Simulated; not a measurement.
# CoB2W2 (Immm): reference runs, part 2 of 2

## (3) Single point, PBE, collinear spin, ferromagnetic start (atoms moved at random, drawn with an rms of 0.05 Å)

input.yaml

```yaml
crystal:
  lattice:
    - [-1.5885, 2.282, 3.5375]
    - [1.5885, -2.282, 3.5375]
    - [1.5885, 2.282, -3.5375]
  atoms:
    - { symbol: W, position: [0.686503, 0.180146, 0.470214] }
    - { symbol: W, position: [0.291624, 0.79835, 0.496519] }
    - { symbol: Co, position: [-0.002584, -0.009411, -0.013384], spin: 2.0 }
    - { symbol: B, position: [0.700148, 0.507409, 0.209864] }
    - { symbol: B, position: [0.297086, 0.495528, 0.799854] }
hamiltonian:
  xc: pbe
  pseudopotentials: { kind: paw }
magnetization:
  spin_polarized: true
kpoints:
  mp_grid: { grid: [10, 10, 10] }
scf:
  occupations: { method: fermi_dirac, width: 0.05 }
output:
  forces: true
  stress: true
  eigenvalues: true
  write_density: true
  write_potential: true
  elf: true
  volumetric_format: npy
```

Potentials or basis: built-in PAW.

Started as:

```sh
dft run input.yaml --threads 2 --pin off --max-ram 5120MiB --backend cpu --events-out ev --progress --plain --runs-dir out
```

The program printed:

```text
Warning: RAYON_NUM_THREADS=2 ignored (pool sized by the plan → 2); use --threads N
Engine: dft, aarch64-unknown-linux-gnu
Pseudopotentials: kind: paw
Pseudopotential: W, paw, valence charge 14, recommended cutoff 420 eV (normal), W.paw
Pseudopotential: Co, paw, valence charge 17, recommended cutoff 420 eV (normal), Co.paw
Pseudopotential: B, paw, valence charge 3, recommended cutoff 420 eV (normal), B.paw
Functional definition: PBE
  parameter kappa = 0.804
  parameter beta = 0.06672455060314922
  exchange = pbe_x(kappa = kappa, mu = beta*pi^2/3)
  correlation = pbe_c(beta = beta)
Crystal: 5 atoms, lattice volume = 51.293 Å³
Basis set: ecut = 420 eV, 997 PW (Γ), exchange–correlation on 64×64×64 points (8 copies of the dense FFT grid, shifted against one another)
Bands: 32, of which v1, the nominal top of the filled ones, is band 26 counted from 1 (25 counted from 0)
Symmetry: 1 space group operations
Space group: P1 (ITA 1), of the structure as read, at distance tolerance 3.7e-5 Å
Magnetic group: BNS 1.1 (UNI 1), of the structure as read, at distance tolerance 3.7e-5 Å
k-points: 504 of 1000 (time reversal used)
Non-local potential: W, projectors of the file, l = 0: 3, l = 1: 2, l = 2: 2, l = 3: 1
Non-local potential: Co, projectors of the file, l = 0: 3, l = 1: 2, l = 2: 3, l = 3: 1
Non-local potential: B, projectors of the file, l = 0: 2, l = 1: 2, l = 2: 1
PAW form: soft (Blöchl's): semilocal exchange-correlation on the pseudo side does not see the compensation charge
PAW one-centre angular grid: W, 590 points (default); XC on 64 Gauss nodes
PAW one-centre angular grid: Co, 590 points (default); XC on 64 Gauss nodes
PAW one-centre angular grid: B, 110 points (default); XC on 64 Gauss nodes
Initial density: superposition of atomic densities (chi_scale 0.1, normalization cell)
Starting moments: Σ|m| = 2 μB on 1 of 5 sites
Initial wavefunctions: pseudopotential atomic-orbital guess
Functional: x = pbe(κ = 0.804, μ = 0.2195149727645171), c = pbe(β = 0.06672455060314922)
SCF iter   1: F=—  HF=-26211.478347 eV  |F-HF|=—  |Δ(HF+E_count)|=         —  Δρ=1.29e-1 (↑1.29e-1 ↓6.30e-2)  dr2=8.80e0  dr2_m=3.18e0  M=0.524 μB ∫|m|=0.759 μB  β_m=0.30  ethr=3.10e-3  ⟨swp⟩=6.0  Hψ=120029  notcnv=0
Mixer restart at iter 1: flushing history
preconditioner: auto → Kerker (q_TF=auto, 2.726 Å⁻¹)  [metal: Δε(μ)=0.001 eV  Ē_g=7.505 eV  σ=0.050 eV  W_gap=0.01  n_scr=14 (ndim 8)  ℏωp=26.9 eV  f_vac=0.000  D(μ)=2.29/eV (n_scr^D=16)]
spin=Collinear: Kerker preconditioning applied to the charge; magnetization (m = ρ↑ − ρ↓) channel mixes plain (no charge-response kernel on spin).
SCF iter   2: F=—  HF=-26209.130076 eV  |F-HF|=—  |Δ(HF+E_count)|=    2.35e0  Δρ=7.62e-2 (↑6.55e-2 ↓7.62e-2)  dr2=3.41e0  dr2_m=1.92e0  M=0.459 μB ∫|m|=0.646 μB  β_m=0.52  ethr=3.10e-3  ⟨swp⟩=2.0  Hψ=56344  notcnv=0  defer=854
SCF iter   3: F=—  HF=-26209.993835 eV  |F-HF|=—  |Δ(HF+E_count)|=   8.64e-1  Δρ=5.30e-2 (↑5.30e-2 ↓2.63e-2)  dr2=4.51e-1  dr2_m=6.58e-1  M=0.253 μB ∫|m|=0.381 μB  β_m=0.60  ethr=3.10e-3  ⟨swp⟩=3.2  Hψ=62686  notcnv=0  defer=867
SCF iter   4: F=—  HF=-26209.934472 eV  |F-HF|=—  |Δ(HF+E_count)|=   5.94e-2  Δρ=2.60e-2 (↑4.99e-3 ↓2.60e-2)  dr2=4.77e-1  dr2_m=7.14e-2  M=0.092 μB ∫|m|=0.151 μB  β_m=0.77  ethr=8.84e-4  ⟨swp⟩=2.2  Hψ=62672  notcnv=0  defer=956
SCF iter   5: F=—  HF=-26209.826992 eV  |F-HF|=—  |Δ(HF+E_count)|=   1.07e-1  Δρ=1.23e-2 (↑1.23e-2 ↓1.17e-2)  dr2=1.82e-1  dr2_m=1.15e-4  M=0.008 μB ∫|m|=0.018 μB  β_m=0.88  ethr=8.84e-4  ⟨swp⟩=2.3  Hψ=50818  notcnv=0  defer=956
SCF iter   6: F=—  HF=-26209.877046 eV  |F-HF|=—  |Δ(HF+E_count)|=   5.01e-2  Δρ=1.22e-2 (↑1.22e-2 ↓1.09e-2)  dr2=1.88e-1  dr2_m=2.32e-4  M=0.010 μB ∫|m|=0.016 μB  β_m=0.94  ethr=3.57e-4  ⟨swp⟩=2.0  Hψ=44129  notcnv=0  defer=964
SCF iter   7: F=—  HF=-26209.875948 eV  |F-HF|=—  |Δ(HF+E_count)|=   1.10e-3  Δρ=2.96e-3 (↑2.96e-3 ↓1.87e-3)  dr2=9.01e-3  dr2_m=1.44e-4  M=0.007 μB ∫|m|=0.010 μB  β_m=0.87  ethr=3.57e-4  ⟨swp⟩=2.0  Hψ=43213  notcnv=0  defer=998
SCF iter   8: F=—  HF=-26209.875662 eV  |F-HF|=—  |Δ(HF+E_count)|=   2.86e-4  Δρ=7.82e-4 (↑7.82e-4 ↓6.00e-4)  dr2=8.61e-4  dr2_m=4.38e-6  M=0.001 μB ∫|m|=0.002 μB  β_m=0.91  ethr=1.77e-5  ⟨swp⟩=1.8  Hψ=42130  notcnv=0  defer=996
SCF iter   9: F=—  HF=-26209.875670 eV  |F-HF|=—  |Δ(HF+E_count)|=   7.26e-6  Δρ=2.02e-4 (↑1.55e-4 ↓2.02e-4)  dr2=5.70e-5  dr2_m=2.86e-7  M=-0.000 μB ∫|m|=0.000 μB  β_m=0.80  ethr=1.69e-6  ⟨swp⟩=2.0  Hψ=42339  notcnv=0  defer=996
SCF iter  10: F=—  HF=-26209.875664 eV  |F-HF|=—  |Δ(HF+E_count)|=   5.09e-6  Δρ=6.21e-5 (↑6.21e-5 ↓4.31e-5)  dr2=4.70e-6  dr2_m=4.82e-8  M=-0.000 μB ∫|m|=0.000 μB  β_m=0.83  ethr=1.12e-7  ⟨swp⟩=2.0  Hψ=53055  notcnv=0  defer=996
SCF iter  11: F=—  HF=-26209.875666 eV  |F-HF|=—  |Δ(HF+E_count)|=   1.63e-6  Δρ=2.18e-5 (↑2.18e-5 ↓1.88e-5)  dr2=6.31e-7  dr2_m=1.30e-9  M=0.000 μB ∫|m|=0.000 μB  β_m=0.82  ethr=9.21e-9  ⟨swp⟩=2.0  Hψ=39040  notcnv=0  defer=996
SCF iter  12: F=—  HF=-26209.875666 eV  |F-HF|=—  |Δ(HF+E_count)|=   9.26e-8  Δρ=2.97e-6 (↑2.97e-6 ↓2.05e-6)  dr2=9.62e-9  dr2_m=1.70e-10  M=0.000 μB ∫|m|=0.000 μB  β_m=0.82  ethr=1.24e-9  ⟨swp⟩=2.0  Hψ=41521  notcnv=0  defer=996
SCF iter  13: F=-26209.875666 eV  HF=-26209.875666 eV  |F-HF|=7.74e-9  |Δ(HF+E_count)|=  1.16e-10  Δρ=2.19e-6 (↑1.96e-6 ↓2.19e-6)  dr2=9.02e-9  dr2_m=1.44e-11  M=0.000 μB ∫|m|=0.000 μB  ethr=1.89e-11  ⟨swp⟩=11.8  Hψ=194341  notcnv=0
SCF 1 converged in 13 iterations: F = -26209.875666 eV  dr2 = 9.02e-9
WARN: the starting moments were not kept: the SCF closed with an absolute magnetisation of 1.0e-5 μB, where they sum to 2 μB in size (1 site). That is at most 0.1 of that sum. Measured as dr2_m measures the in/out step, that magnetisation stands 9.2e-11 eV from none, at or under the dr2_threshold of 1.0e-7 eV: it is no larger than a step whose dr2_m would equal this threshold. The system may hold no moment; this SCF shows only that its start led to no more than that. To try another start: raise the starting moments (crystal.atoms[].spin, magnetization.per_species, magnetization.initial_magnetization, or on a non-collinear deck that types none of these the spinor_matrix: blocks that start its atoms; where the total moment is fixed, keep their sum and leave initial_magnetization as it is; typed ones take the place of any that the run laid by itself, positive ones on a crystal's lanthanoids without a Hubbard term where scf.initial_density.shell_occupations: [] is typed) or, if the notice of its spin-set hold's release reads "site moments contracting" or "site moments show no strong build", lengthen the hold (scf.mixing.spin_hold: { on: { confirm: 4 } }). Each may lead to a state that holds a moment. A second SCF, from the converged charge density, with the starting moments and any scf.initial_density.shell_occupations laid on it anew, would have followed, and was not run: the deck does not ask for one (magnetization.retry_lost_moments is false, the default). To let it run, set magnetization.retry_lost_moments: true and run the deck again, where that key's refused combinations let it; where memory then withholds it, that run's warning says so.
SCF converged after 13 iterations
Magnetization: 0.0000 μB (25.5000 up, 25.5000 down)
Absolute magnetization: 0.0000 μB (∫|ρ↑−ρ↓|, with the PAW one-centre terms)
Spin contamination: 0.0000 ħ² per cell (⟨S²⟩ above its minimum at these occupations)
Per-site moments (μB) at R_I (Å): [(9.413488607379718e-7, 0.933803523954037), (1.079013732967374e-6, 0.9477804261884253), (5.472603271338924e-6, 0.840984507563309), (-4.545662111812662e-7, 0.7543163769666315), (-4.155241114226398e-7, 0.7543163769666315)]
Free energy (F): -26209.875666 eV
Harris-Foulkes:  -26209.875666 eV  (|F-HF|=7.74e-9)
Internal energy: -26209.854785 eV  (E = F + TS)
E sigma→0 (E₀):  -26209.865226 eV
Entropy (-TS):   -0.020881 eV (-4.176 meV/atom)
Fermi energy:    21.204080 eV
--- Per-component energies (eV) ---
  E_band       = -333.155572
  E_kinetic    = 1461.232258
  E_local      = -4536.682489  (includes V_loc(G=0)·N_el)
  E_nonlocal   = 474.727578
  E_hartree    = 1888.804065
  E_xc         = -762.038644
  E_vxc        = -765.667149  (∫ρ·V_xc dr)
  E_paw        = -18797.134868  (= ΣΔE_a)
  E_vpaw       = -744.367695  (= ΣTr[D̂ρ^β])
  E_aug_tail   = -0.000069  (compensation charges beyond the density's cutoff)
  E_ewald      = -5938.762618
  E_smearing   = -0.020881  (= −TS)
  E_closure    = 0.000000  (closes the sum)
  Σ components = -26209.875666   (vs F -26209.875666, Δ=0.00e0)
--- Forces (eV/Å), atoms counted from 1 ---
  atom   1  W      0.95559552     0.59603132     0.37965434
  atom   2  W     -0.24790875     0.00116652    -0.03828266
  atom   3  Co     0.45953143    -0.10763959    -0.32927756
  atom   4  B     -0.79968510     0.16076405    -0.03691984
  atom   5  B     -0.36752958    -0.65032430     0.02482067
  max |Σ_I F_I| component: 5.05e-6 eV/Å
--- Stress (GPa, compression-positive) ---
        2.826324       0.178753       0.989811
        0.178753       3.231038       0.232493
        0.989811       0.232493       5.012505
  P = ⅓ Tr σ = 3.6900 GPa (36.900 kbar)
--- Band table (eV; the first three rows and the last of 1008) ---
  k-point 0 ↑: bands = ["-73.8633", "-53.0745", "-52.9859", "-37.3506", "-37.0967", "-37.0580", "-17.6256", "-17.5381", "-17.3171", "-17.2471", "-17.0842", "-16.9516", "8.2626", "13.7272", "15.1086", "15.3591", "16.4010", "16.6631", "16.6895", "18.0207", "18.5897", "18.6055", "19.0605", "20.2149", "20.5683", "21.1627", "23.3466", "23.8354", "24.3970", "24.8600", "25.7107", "26.5445"]
  k-point 1 ↑: bands = ["-73.8632", "-53.0705", "-52.9883", "-37.3505", "-37.0967", "-37.0592", "-17.5976", "-17.5417", "-17.3350", "-17.2295", "-17.1215", "-16.9779", "8.4998", "13.4191", "15.2639", "15.5637", "16.1100", "16.7817", "17.0373", "17.8111", "18.4529", "18.7871", "19.0501", "20.2599", "20.5748", "20.8542", "23.3026", "23.6448", "24.1945", "25.3202", "26.1369", "26.3147"]
  k-point 2 ↑: bands = ["-73.8631", "-53.0600", "-52.9946", "-37.3502", "-37.0967", "-37.0622", "-17.5600", "-17.5457", "-17.3474", "-17.2566", "-17.1769", "-17.0163", "9.1514", "12.8803", "15.1884", "16.0616", "16.4810", "16.8626", "17.1926", "17.3159", "18.1523", "18.9240", "19.0750", "20.2768", "20.4348", "20.8804", "23.0226", "23.2510", "23.9625", "25.5932", "25.8793", "27.2544"]
  k-point 503 ↓: bands = ["-73.8632", "-53.0550", "-53.0057", "-37.3509", "-37.0956", "-37.0580", "-17.6606", "-17.6127", "-17.3588", "-17.1885", "-17.0443", "-16.9149", "10.3789", "12.6641", "13.3172", "15.8672", "16.3337", "16.6424", "17.9780", "18.2334", "18.6022", "19.1301", "19.1846", "20.1930", "20.5053", "21.0866", "21.3181", "21.8670", "23.1161", "23.1495", "23.6293", "24.8232"]
```

Wall time 3.1 min (2 threads of Arm Neoverse V1, shared host); peak memory 1.5 GiB.

What came out:

| Property | Result |
| --- | --- |
| Free energy | -26209.8757 eV |
| Pressure | 3.7 GPa |
| Largest force | 1.189 eV/Å |
| Band gap on the k mesh | none (metal or under the smearing width) |
| Net moment | 0.00 μB per cell |
| Absolute moment | 0.00 μB per cell |

Forces on the atoms (eV/Å):
```
W    0.956  0.596  0.380
W   -0.248  0.001 -0.038
Co   0.460 -0.108 -0.329
B   -0.800  0.161 -0.037
B   -0.368 -0.650  0.025
```

Stress tensor (GPa, compression positive):
```
2.83 0.18 0.99
0.18 3.23 0.23
0.99 0.23 5.01
```

Levels at points of the mesh, in eV from the Fermi level:
Spin up:
| k point | band 23 | band 24 | band 25 | band 26 | band 27 | band 28 |
| --- | --- | --- | --- | --- | --- | --- |
| (0.00, 0.00, 0.00) | -2.14 | -0.99 | -0.64 | -0.04 | 2.14 | 2.63 |
| (0.00, 0.00, -0.50) | -1.50 | -1.14 | -1.00 | 0.53 | 1.55 | 2.06 |
| (0.00, -0.50, 0.00) | -1.80 | -1.17 | -1.03 | -0.31 | 2.32 | 2.44 |
| (0.00, -0.50, -0.50) | -2.30 | -1.41 | -0.20 | 0.44 | 0.72 | 1.29 |
| (-0.50, 0.00, 0.00) | -2.35 | -1.41 | -0.18 | 0.44 | 0.80 | 1.40 |
| (-0.50, 0.00, -0.50) | -1.75 | -1.18 | -1.02 | -0.29 | 2.20 | 2.43 |
| (-0.50, -0.50, 0.00) | -1.47 | -1.13 | -1.01 | 0.54 | 1.62 | 2.09 |
| (-0.50, -0.50, -0.50) | -2.02 | -1.01 | -0.70 | -0.12 | 0.11 | 0.66 |
Spin down:
```csv
k point,band 23,band 24,band 25,band 26,band 27,band 28
"(0.00, 0.00, 0.00)",-2.14,-0.99,-0.64,-0.04,2.14,2.63
"(0.00, 0.00, -0.50)",-1.50,-1.14,-1.00,0.53,1.55,2.06
"(0.00, -0.50, 0.00)",-1.80,-1.17,-1.03,-0.31,2.32,2.44
"(0.00, -0.50, -0.50)",-2.30,-1.41,-0.20,0.44,0.72,1.29
"(-0.50, 0.00, 0.00)",-2.35,-1.41,-0.18,0.44,0.80,1.40
"(-0.50, 0.00, -0.50)",-1.75,-1.18,-1.02,-0.29,2.20,2.43
"(-0.50, -0.50, 0.00)",-1.47,-1.13,-1.01,0.54,1.62,2.09
"(-0.50, -0.50, -0.50)",-2.02,-1.01,-0.70,-0.12,0.11,0.66
```

Caveat: the starting moments collapsed, and a magnetic state may lie lower; the starting moments weren't kept.
